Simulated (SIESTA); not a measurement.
Ni3Pt under changes of volume

One of the cells (11.904 Å³/atom); the others are scaled copies at fixed shape and fractional positions:

```
Pt Ni
1.0
     3.62457    0.00000    0.00000
     0.00000    3.62457    0.00000
     0.00000    0.00000    3.62457
Pt Ni
1 3
Direct
  0.00000 0.00000 0.00000
  0.50000 0.50000 0.00000
  0.00000 0.50000 0.50000
  0.50000 0.00000 0.50000
```

The cell comes from a database or a generator and needn't be the stable form of this composition.

| Item | Value |
| --- | --- |
| Program | SIESTA 5.4.2 |
| Functional | LDA |
| Potentials or basis | PseudoDojo 0.4 standard (LDA files) |
| Basis | DZP (energy shift 0.003 Ry; two zetas on semicore shells) |
| Grid cutoff | 800 Ry |
| Energy shift | 0.003 Ry |
| k mesh | 5 × 5 × 5 |
| Occupations | fermi-dirac, width 0.05 eV |
| Spin | collinear spin, ferromagnetic start |
| Starting moments | [0.0, 1.0, 1.0, 1.0] μB |

| volume (Å³/atom) | energy over the lowest point (meV/atom) | pressure (GPa) | moment (μB per cell) |
| --- | --- | --- | --- |
| 11.190 | ? | ? | ? |
| 11.428 | 0.00 | -1.1 | 2.42 |
| 11.666 | 5.79 | -6.3 | 2.51 |
| 11.904 | 18.68 | -10.9 | 2.60 |
| 12.143 | 37.78 | -14.9 | 2.67 |
| 12.381 | 62.56 | -18.5 | 2.73 |
| 12.619 | 92.32 | -21.6 | 2.77 |

Q: What does the run at 11.190 Å³/atom give?

A: Energy over the lowest point 2.21 meV/atom; pressure 4.6 GPa; moment 2.34 μB per cell.

Worked out: A Birch-Murnaghan fit of order 3 (a polynomial in V^(-2/3)) to the other rows has its minimum at 11.37 Å³/atom, just outside them, with B0 = V·E''(V) = 258 GPa and B' = 4.2. It gives 1.97 meV/atom at 11.190 Å³/atom, against the run's 2.21, and -dE/dV = 4.2 GPa, against 4.6. A parabola through the other rows of the moment, of slope 0.492 μB per Å³/atom there, extrapolates to 2.31 μB, against the run's 2.34.

Energies are extrapolated to zero smearing.

Caveats: short orbitals over semicore shells can move pressures by several GPa; the basis of atomic orbitals isn't converged, which shifts pressures, moduli and gaps.

Run times: 7 timed runs behind this (LDA single point; inputs of 4 atoms) took 3.4 to 4.9 min of wall time each (median 4.3 min), on one thread of AMD EPYC 7R43 (Zen 3). Launch command of the longest: `siesta Ni3Pt.fdf > Ni3Pt.out 2>&1`. The hosts were shared with other jobs.
